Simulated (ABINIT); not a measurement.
Crystal: BaSi2.

```
Ba Si
1.0
     4.06203    0.00000    0.00000
    -2.03101    3.51782    0.00000
     0.00000    0.00000    5.40911
Ba Si
1 2
Cartesian
  0.0000 0.0000 0.0000
  0.0000 2.3452 2.3571
  2.0310 1.1726 3.0520
```

The cell is a database's computed one.

- Program: ABINIT 10.8.3 (patched build)
- Task: relaxation of cell and atoms
- Functional: LDA
- Potentials or basis: PseudoDojo NC SR LDA v0.4.1 standard
- Cutoff: 599 eV
- k mesh: 6 × 6 × 4
- Occupations: fermi-dirac, width 0.05 eV
- Spin: no spin polarisation

At the start: pressure -3.6 GPa; volume 25.76 Å³/atom.

Task: Where does the relaxation end?

Result: Over 14 steps the energy falls by 27.7 meV/atom and the volume is 23.93 Å³/atom (-7.1 %); space group P-3m1 (No. 164, to 0.05 Å).

The path:
| step | energy change (eV) | largest force (eV/Å) | pressure (GPa) | volume (Å³) |
| --- | --- | --- | --- | --- |
| 1 | 0.0000 | 0.1216 | -3.56 | 77.29 |
| 2 | -0.0185 | 0.1285 | -3.08 | 76.45 |
| 3 | -0.0698 | 0.1348 | 0.78 | 71.22 |
| 4 | -0.0720 | 0.1301 | 0.23 | 71.82 |
| 5 | -0.0744 | 0.1172 | -0.06 | 72.12 |
| 6 | -0.0799 | 0.0726 | -0.45 | 72.43 |
| 7 | -0.0823 | 0.0451 | -0.31 | 72.18 |
| 8 | -0.0828 | 0.0343 | -0.08 | 71.87 |
| 9 | -0.0828 | 0.0314 | 0.00 | 71.78 |
| 10 | -0.0829 | 0.0269 | 0.06 | 71.71 |
| 11 | -0.0830 | 0.0180 | 0.09 | 71.68 |
| 12 | -0.0830 | 0.0062 | 0.07 | 71.70 |
| 13 | -0.0831 | 0.0001 | 0.02 | 71.75 |
| 14 | -0.0831 | 0.0004 | 0.00 | 71.78 |

Final structure:
```yaml
crystal:
  lattice:
    - [4.02160, 0.00000, 0.00000]
    - [-2.01080, 3.48281, 0.00000]
    - [0.00000, 0.00000, 5.12462]
  atoms:
    - { symbol: Ba, position: [0.00000, 0.00000, 0.00000] }
    - { symbol: Si, position: [0.33333, 0.66667, 0.44358] }
    - { symbol: Si, position: [0.66667, 0.33333, 0.55642] }
```

Caveat: this release of the barium file is off.

Run time: the LDA cell relaxation behind this (3 atoms in its input) took 6.8 min of wall time on one thread of Intel Xeon at 2.7 GHz. Launch command: `abinit run.abi > log 2>&1`. The host was shared, so the time is rough.
